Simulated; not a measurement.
# Ta2CN (P4/mmm): convergence with k mesh

Aim: find how far k mesh must go before the results for Ta2CN settle, at LDA+U. This setting moves, with any that are tied to it; all else stays.

All numbers are computed with an electronic-structure code; they aren't measurements. Logs are shortened: lines on timing, memory, paths and dates and some standing lists are left out, and cuts for length are marked.

### 1 The structure

The structure is tetragonal, space group P4/mmm (No. 123). Conventional cell: a = 3.147 Å, b = 3.147 Å, c = 4.458 Å, α = 90.00°, β = 90.00°, γ = 90.00°. Around Ta (site symmetry 4/mmm) lie 4 C at 2.23 Å and 2 N at 2.23 Å. Ta (site symmetry 4/mmm) has 4 N at 2.23 Å and 2 C at 2.23 Å as nearest neighbours. Around N (site symmetry 4/mmm) lie 6 Ta at 2.23 Å. C (site symmetry 4/mmm) has 6 Ta at 2.23 Å as nearest neighbours.

The cell comes from a database or a generator and needn't be the stable form of this composition.

### 2 With k mesh 3 × 3 × 2

Contents of input.yaml:

```yaml
crystal:
  lattice:
    - [3.146767, 0.0, 0.0]
    - [0.0, 3.146767, 0.0]
    - [0.0, 0.0, 4.4577]
  atoms:
    - { symbol: Ta, position: [0.5, 0.5, 0.5] }
    - { symbol: Ta, position: [0.0, 0.0, 0.0] }
    - { symbol: "N", position: [0.5, 0.5, 0.0] }
    - { symbol: C, position: [0.0, 0.0, 0.5] }
hamiltonian:
  xc: lda
  pseudopotentials: { kind: paw }
  hubbard: { sites: [{ species: Ta, l: d, u_eff: 5.3 }] }
kpoints:
  mp_grid: { grid: [3, 3, 2] }
scf:
  occupations: { method: fermi_dirac, width: 0.1 }
output:
  forces: true
  stress: true
  eigenvalues: true
```

Potentials or basis: built-in PAW.

The run is started by

```bash
dft run input.yaml --threads 2 --pin off --max-ram 5632MiB --backend cpu --events-out ev --progress --plain --runs-dir out
```

Wall time 1.3 s (2 threads of Arm Neoverse V1, shared host); peak memory 0.28 GiB.

What came out:

```yaml
Free_energy: -19972.7064 eV
Pressure: -8.0 GPa
Band_gap_on_the_k_mesh: none (metal or under the smearing width)
```

### 3 With k mesh 3 × 3 × 3

Edit input.yaml of step 2 so:

```diff
@@ -15,3 +15,3 @@
 kpoints:
-  mp_grid: { grid: [3, 3, 2] }
+  mp_grid: { grid: [3, 3, 3] }
 scf:
```

Potentials or basis: built-in PAW.

The run is started by

```bash
dft run input.yaml --threads 2 --pin off --max-ram 5632MiB --backend cpu --events-out ev --progress --plain --runs-dir out
```

Run time: 1.3 s. Hardware: 2 threads of Arm Neoverse V1, shared host; peak memory 0.28 GiB.

What came out:

```
Free energy            : -19972.8006 eV
Pressure               : -9.0 GPa
Band gap on the k mesh : none (metal or under the smearing width)
```

### 4 With k mesh 4 × 4 × 3

Edit input.yaml of step 3 so:

```diff
@@ -15,3 +15,3 @@
 kpoints:
-  mp_grid: { grid: [3, 3, 3] }
+  mp_grid: { grid: [4, 4, 3] }
 scf:
```

The run is started by

```bash
dft run input.yaml --threads 2 --pin off --max-ram 5632MiB --backend cpu --events-out ev --progress --plain --runs-dir out
```

Run time: 1.6 s. Hardware: 2 threads of Arm Neoverse V1, shared host; peak memory 0.3 GiB.

What came out:

- Free energy: -19973.2330 eV
- Pressure: -11.6 GPa
- Band gap on the k mesh: none (metal or under the smearing width)

### 5 With k mesh 5 × 5 × 4

Edit input.yaml of step 4 so:

```diff
@@ -15,3 +15,3 @@
 kpoints:
-  mp_grid: { grid: [4, 4, 3] }
+  mp_grid: { grid: [5, 5, 4] }
 scf:
```

The run is started by

```bash
dft run input.yaml --threads 2 --pin off --max-ram 5632MiB --backend cpu --events-out ev --progress --plain --runs-dir out
```

Run time: 1.9 s. Hardware: 2 threads of Arm Neoverse V1, shared host; peak memory 0.31 GiB.

What came out:

- Free energy: -19973.3026 eV
- Pressure: -11.6 GPa
- Band gap on the k mesh: none (metal or under the smearing width)

### 6 With k mesh 6 × 6 × 5

Edit input.yaml of step 5 so:

```diff
@@ -15,3 +15,3 @@
 kpoints:
-  mp_grid: { grid: [5, 5, 4] }
+  mp_grid: { grid: [6, 6, 5] }
 scf:
```

Potentials or basis: built-in PAW.

The run is started by

```bash
dft run input.yaml --threads 2 --pin off --max-ram 5632MiB --backend cpu --events-out ev --progress --plain --runs-dir out
```

Run time: 2.7 s. Hardware: 2 threads of Arm Neoverse V1, shared host; peak memory 0.34 GiB.

Results (log left out):

| Property | Result |
| --- | --- |
| Free energy | -19973.3044 eV |
| Pressure | -11.7 GPa |
| Band gap on the k mesh | none (metal or under the smearing width) |

### 7 With k mesh 8 × 8 × 6

Edit input.yaml of step 6 so:

```diff
@@ -15,3 +15,3 @@
 kpoints:
-  mp_grid: { grid: [6, 6, 5] }
+  mp_grid: { grid: [8, 8, 6] }
 scf:
```

The run is started by

```bash
dft run input.yaml --threads 2 --pin off --max-ram 5632MiB --backend cpu --events-out ev --progress --plain --runs-dir out
```

It took 4.3 s on 2 threads of Arm Neoverse V1, shared host; peak memory 0.39 GiB.

It converged, with:

| Quantity | Value |
| --- | --- |
| Free energy | -19973.3422 eV |
| Pressure | -11.9 GPa |
| Band gap on the k mesh | none (metal or under the smearing width) |

### 8 With k mesh 10 × 10 × 7

Edit input.yaml of step 7 so:

```diff
@@ -15,3 +15,3 @@
 kpoints:
-  mp_grid: { grid: [8, 8, 6] }
+  mp_grid: { grid: [10, 10, 7] }
 scf:
```

The run is started by

```bash
dft run input.yaml --threads 2 --pin off --max-ram 5632MiB --backend cpu --events-out ev --progress --plain --runs-dir out
```

Wall time 5.6 s (2 threads of Arm Neoverse V1, shared host); peak memory 0.42 GiB.

The run converged. Its results:

```yaml
Free_energy: -19973.3164 eV
Pressure: -11.8 GPa
Band_gap_on_the_k_mesh: none (metal or under the smearing width)
```

### 9 With k mesh 12 × 12 × 8

Edit input.yaml of step 8 so:

```diff
@@ -15,3 +15,3 @@
 kpoints:
-  mp_grid: { grid: [10, 10, 7] }
+  mp_grid: { grid: [12, 12, 8] }
 scf:
```

Potentials or basis: built-in PAW.

The run is started by

```bash
dft run input.yaml --threads 2 --pin off --max-ram 5632MiB --backend cpu --events-out ev --progress --plain --runs-dir out
```

Run time: 8.8 s. Hardware: 2 threads of Arm Neoverse V1, shared host; peak memory 0.51 GiB.

The run converged. Its results:

- Free energy: -19973.3107 eV
- Pressure: -11.7 GPa
- Band gap on the k mesh: none (metal or under the smearing width)

### 10 With k mesh 14 × 14 × 10

Edit input.yaml of step 9 so:

```diff
@@ -15,3 +15,3 @@
 kpoints:
-  mp_grid: { grid: [12, 12, 8] }
+  mp_grid: { grid: [14, 14, 10] }
 scf:
```

Potentials or basis: built-in PAW.

The run is started by

```bash
dft run input.yaml --threads 2 --pin off --max-ram 5632MiB --backend cpu --events-out ev --progress --plain --runs-dir out
```

The log of the run:

```text
Warning: RAYON_NUM_THREADS=2 ignored (pool sized by the plan → 2); use --threads N
Ta: projections on atomic orbitals take those of the free atom [Kr 4d10 4f14] 5s2 5p6 5d3 6s2, of charge +0.00 (hamiltonian.pseudopotentials.projection_atoms); the dataset's partial waves leave at most 6.0e-5 of an orbital's norm unspanned inside its sphere
N: projections on atomic orbitals take those of the free atom [He] 2s2 2p3, of charge +0.00 (hamiltonian.pseudopotentials.projection_atoms); the dataset's partial waves leave at most 9.3e-9 of an orbital's norm unspanned inside its sphere
C: projections on atomic orbitals take those of the free atom [He] 2s2 2p2, of charge +0.00 (hamiltonian.pseudopotentials.projection_atoms); the dataset's partial waves leave at most 3.7e-9 of an orbital's norm unspanned inside its sphere
Engine: dft, aarch64-unknown-linux-gnu
Pseudopotentials: kind: paw
Pseudopotential: Ta, paw, valence charge 13, recommended cutoff 420 eV (normal), Ta.paw
Pseudopotential: N, paw, valence charge 5, recommended cutoff 420 eV (normal), N.paw
Pseudopotential: C, paw, valence charge 4, recommended cutoff 420 eV (normal), C.paw
Functional definition: SPW92
  exchange = slater_x
  correlation = pw_c
Crystal: 4 atoms, lattice volume = 44.141 Å³
Basis set: ecut = 420 eV, 855 PW (Γ)
Bands: 22, of which v1, the nominal top of the filled ones, is band 18 counted from 1 (17 counted from 0)
Symmetry: 16 space group operations
Space group: P4/mmm (ITA 123), of the structure as read, at distance tolerance 3.5e-5 Å
k-points: 216 of 1960
Non-local potential: Ta, projectors of the file, l = 0: 3, l = 1: 2, l = 2: 2, l = 3: 1
Non-local potential: N, projectors of the file, l = 0: 2, l = 1: 2, l = 2: 1
Non-local potential: C, projectors of the file, l = 0: 2, l = 1: 2, l = 2: 1
PAW form: soft (Blöchl's): semilocal exchange-correlation on the pseudo side does not see the compensation charge
PAW frozen core: Ta, regenerated for the run's functional, and the local potential with it (the file was generated under x = pbe(κ = 0.804, μ = 0.2195149727645171), c = pbe(β = 0.06672455060314922))
PAW frozen core: N, regenerated for the run's functional, and the local potential with it (the file was generated under x = pbe(κ = 0.804, μ = 0.2195149727645171), c = pbe(β = 0.06672455060314922))
PAW frozen core: C, regenerated for the run's functional, and the local potential with it (the file was generated under x = pbe(κ = 0.804, μ = 0.2195149727645171), c = pbe(β = 0.06672455060314922))
PAW one-centre angular grid: Ta, 590 points (default); XC on 64 Gauss nodes
PAW one-centre angular grid: N, 110 points (default); XC on 64 Gauss nodes
PAW one-centre angular grid: C, 110 points (default); XC on 64 Gauss nodes
Initial density: superposition of atomic densities (chi_scale 0.1, normalization cell, long waves of neutral atoms under a Hubbard term (reshape's long-wave potential 0.01 eV rms, cloud 2.46 Å wide))
Initial wavefunctions: pseudopotential atomic-orbital guess
Functional: x = slater, c = lda
SCF iter   1: F=—  HF=-19975.523680 eV  |F-HF|=—  |Δ(HF+E_count)|=         —  Δρ=1.15e-1  dr2=1.01e1  ethr=3.10e-3  ⟨swp⟩=5.3  Hψ=45072  notcnv=0  defer=5
automatic band count: the SCF goes on with 26 bands, as 22 were too few: the levels above may hold too much charge
preconditioner: auto → Kerker (q_TF=auto, 2.625 Å⁻¹)  [metal: Δε(μ)=0.043 eV  Ē_g=11.312 eV  σ=0.100 eV  W_gap=0.11  n_scr=14 (ndim 8)  ℏωp=24.4 eV  f_vac=0.000  D(μ)=1.32/eV (n_scr^D=6)]
SCF iter   2: F=—  HF=-19973.454258 eV  |F-HF|=—  |Δ(HF+E_count)|=    2.07e0  Δρ=4.11e-2  dr2=1.49e0  ethr=3.10e-3  ⟨swp⟩=2.4  Hψ=11055  notcnv=0  defer=174
SCF iter   3: F=—  HF=-19973.304339 eV  |F-HF|=—  |Δ(HF+E_count)|=   1.50e-1  Δρ=1.74e-2  dr2=1.18e-1  ethr=3.10e-3  ⟨swp⟩=2.2  Hψ=8873  notcnv=0  defer=134
SCF iter   4: F=—  HF=-19973.317012 eV  |F-HF|=—  |Δ(HF+E_count)|=   1.27e-2  Δρ=5.19e-3  dr2=1.86e-2  ethr=3.37e-4  ⟨swp⟩=2.1  Hψ=9806  notcnv=0  defer=118
SCF iter   5: F=—  HF=-19973.314617 eV  |F-HF|=—  |Δ(HF+E_count)|=   2.40e-3  Δρ=3.28e-3  dr2=3.55e-3  ethr=5.32e-5  ⟨swp⟩=2.0  Hψ=7854  notcnv=0  defer=118
SCF iter   6: F=—  HF=-19973.314569 eV  |F-HF|=—  |Δ(HF+E_count)|=   4.83e-5  Δρ=9.05e-4  dr2=4.31e-4  ethr=1.01e-5  ⟨swp⟩=2.0  Hψ=7596  notcnv=0  defer=117
SCF iter   7: F=—  HF=-19973.314791 eV  |F-HF|=—  |Δ(HF+E_count)|=   2.22e-4  Δρ=4.28e-4  dr2=6.36e-5  ethr=1.23e-6  ⟨swp⟩=2.1  Hψ=7707  notcnv=0  defer=117
SCF iter   8: F=—  HF=-19973.314855 eV  |F-HF|=—  |Δ(HF+E_count)|=   6.38e-5  Δρ=1.85e-4  dr2=4.31e-5  ethr=1.82e-7  ⟨swp⟩=2.2  Hψ=8241  notcnv=0  defer=117
SCF iter   9: F=—  HF=-19973.314849 eV  |F-HF|=—  |Δ(HF+E_count)|=   5.55e-6  Δρ=6.26e-5  dr2=3.32e-6  ethr=1.23e-7  ⟨swp⟩=2.2  Hψ=6819  notcnv=0  defer=117
SCF iter  10: F=-19973.314848 eV  HF=-19973.314848 eV  |F-HF|=4.62e-8  |Δ(HF+E_count)|=   8.13e-7  Δρ=9.12e-6  dr2=6.41e-8  ethr=2.86e-10  ⟨swp⟩=6.5  Hψ=24063  notcnv=0
SCF 1 converged in 10 iterations: F = -19973.314848 eV  dr2 = 6.41e-8
SCF converged after 10 iterations
Free energy (F): -19973.314848 eV
Harris-Foulkes:  -19973.314848 eV  (|F-HF|=4.62e-8)
Internal energy: -19973.264018 eV  (E = F + TS)
E sigma→0 (E₀):  -19973.289433 eV
Entropy (-TS):   -0.050831 eV (-12.708 meV/atom)
Fermi energy:    20.495916 eV
--- Per-component energies (eV) ---
  E_band       = -129.815434
  E_kinetic    = 955.130462
  E_local      = -1175.035734  (includes V_loc(G=0)·N_el)
  E_nonlocal   = 113.563858
  E_hartree    = 390.944163
  E_xc         = -543.365409
  E_vxc        = -546.739915  (∫ρ·V_xc dr)
  E_hubbard    = 12.254133  (on-site DFT+U / exact-exchange correction)
  E_vhub       = 4.960624  (the Hubbard potential's part of the band-sum identity)
  E_paw        = -16507.259149  (= ΣΔE_a)
  E_vpaw       = -263.582422  (= ΣTr[D̂ρ^β])
  E_aug_tail   = 0.000352  (compensation charges beyond the density's cutoff)
  E_ewald      = -3220.157377
  E_core_change = 0.660682  (= ΣΔE_core)
  E_smearing   = -0.050831  (= −TS)
  E_closure    = 0.000000  (closes the sum)
  Σ components = -19973.314848   (vs F -19973.314848, Δ=0.00e0)
--- Forces (eV/Å), atoms counted from 1 ---
  atom   1  Ta    -0.00000000    -0.00000000     0.00000000
  atom   2  Ta    -0.00000000     0.00000000     0.00000000
  atom   3  N      0.00000000     0.00000000     0.00000000
  atom   4  C     -0.00000000     0.00000000     0.00000000
  max |Σ_I F_I| component: 5.13e-30 eV/Å
--- Stress (GPa, compression-positive) ---
      -11.884155       0.000000       0.000000
        0.000000     -11.884155       0.000000
        0.000000       0.000000     -11.496684
  P = ⅓ Tr σ = -11.7550 GPa (-117.550 kbar)
--- Band table (eV; the first three rows and the last of 216) ---
  k-point 0: bands = ["-49.3308", "-49.1472", "-16.1423", "-15.8004", "-15.8004", "-15.5120", "-15.4528", "-15.4528", "2.7233", "6.8635", "14.4522", "15.6697", "16.3467", "16.3467", "18.4222", "18.8434", "18.8512", "18.8512", "19.1232", "19.1232", "21.1249", "21.1542", "23.0812", "23.1467", "24.1676", "24.1676"]
  k-point 1: bands = ["-49.3303", "-49.1476", "-16.1287", "-15.7961", "-15.7961", "-15.5296", "-15.4570", "-15.4570", "2.7851", "6.9024", "14.2557", "15.7245", "16.2924", "16.2924", "17.7132", "18.5096", "18.5096", "18.7283", "19.5999", "19.5999", "21.1632", "21.7481", "23.0250", "23.3778", "24.1653", "24.1653"]
  k-point 2: bands = ["-49.3285", "-49.1488", "-16.0887", "-15.7844", "-15.7844", "-15.5800", "-15.4685", "-15.4685", "2.9550", "7.0023", "13.7958", "15.8866", "16.1611", "16.1611", "16.4774", "18.1776", "18.1776", "18.4155", "20.3110", "20.3110", "21.2756", "22.3952", "22.8664", "24.1188", "24.1188", "24.2719"]
  k-point 215: bands = ["-49.2965", "-49.1261", "-16.0632", "-16.0632", "-15.8193", "-15.8193", "-15.7649", "-15.7623", "4.4142", "8.6869", "13.5165", "14.0359", "14.0359", "14.9311", "15.1696", "15.1696", "20.6124", "20.6124", "21.6843", "21.6843", "23.9357", "24.4368", "24.7683", "24.9599", "25.0777", "26.5376"]
Occupation matrices written to <dir>
```

Wall time 13 s (2 threads of Arm Neoverse V1, shared host); peak memory 0.62 GiB.

Results:

| Item | Value |
| --- | --- |
| Free energy | -19973.3148 eV |
| Pressure | -11.8 GPa |
| Band gap on the k mesh | none (metal or under the smearing width) |

### 11 Summary

```csv
k mesh,"energy less the tightest run, at zero smearing (meV/atom)",pressure (GPa),SCF cycles,CPU time (s),peak memory (GiB)
3 × 3 × 2,150.32,-7.99,11,2.3,0.28
3 × 3 × 3,134.37,-9.03,13,2.4,0.28
4 × 4 × 3,19.41,-11.65,11,2.9,0.3
5 × 5 × 4,5.00,-11.60,10,3.5,0.31
6 × 6 × 5,1.86,-11.68,11,5.2,0.34
8 × 8 × 6,-8.53,-11.92,10,8.2,0.39
10 × 10 × 7,-1.11,-11.75,10,11,0.42
12 × 12 × 8,1.54,-11.72,10,17,0.51
14 × 14 × 10,0.00,-11.75,10,26,0.62
```

Against the tightest run, the pressure stays within 0.1 GPa from 10 × 10 × 7 on. Not settled before the last step: the energy (to 1 meV/atom). Meshes of other sizes hit other points, so gaps and Fermi surfaces needn't settle smoothly. The tightest run that finished is the yardstick and may itself not be fully converged.

Caveats: U without spin polarisation on a metal has little footing; the PAW data sets come from PBE, with cores solved anew for the run's functional, which leaves a small shift of forces and pressure.
